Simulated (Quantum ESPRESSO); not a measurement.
The system is CuO (Tenorite).

```
CELL_PARAMETERS angstrom
2.34465 -1.71340 0.00000
2.34465 1.71340 0.00000
-0.86055 0.00000 5.05944
ATOMIC_POSITIONS crystal
Cu 0.49680 0.00320 0.50000
Cu 0.00320 0.49680 0.00000
O 0.40560 0.57140 0.75370
O 0.57140 0.40560 0.25370
```

Base run:

- Program: Quantum ESPRESSO 7.5
- Functional: PBEsol
- Potentials or basis: GBRV 1.5 PBEsol
- Cutoff: 762 eV
- Density cutoff: 6095 eV
- k mesh: 10 × 10 × 5
- Occupations: fermi-dirac, width 0.05 eV
- Spin: no spin polarisation

Its results: band gap on the k mesh none (metal or under the smearing width); pressure -2.2 GPa; largest force 0.763 eV/Å.

The run is repeated on the same cell with these changes: functional from PBEsol to LDA; potentials or basis from GBRV 1.5 PBEsol to GBRV 1.5 LDA. What comes out?

Band gap on the k mesh none (metal or under the smearing width); pressure -8.7 GPa; largest force 0.793 eV/Å.

Caveats: the run has no spin polarisation; semilocal functionals often make such compounds metallic where correlation or magnetic order opens a gap, which also shifts bond lengths.

Wall time of the runs with 4 atoms in the input: PBEsol single point, 83 s on 2 MPI ranks of Arm Neoverse V2; LDA band structure, 2.3 min on 2 MPI ranks of Arm Neoverse V1. The times give a sense of scale, and aren't a controlled comparison. The hosts were shared with other jobs.
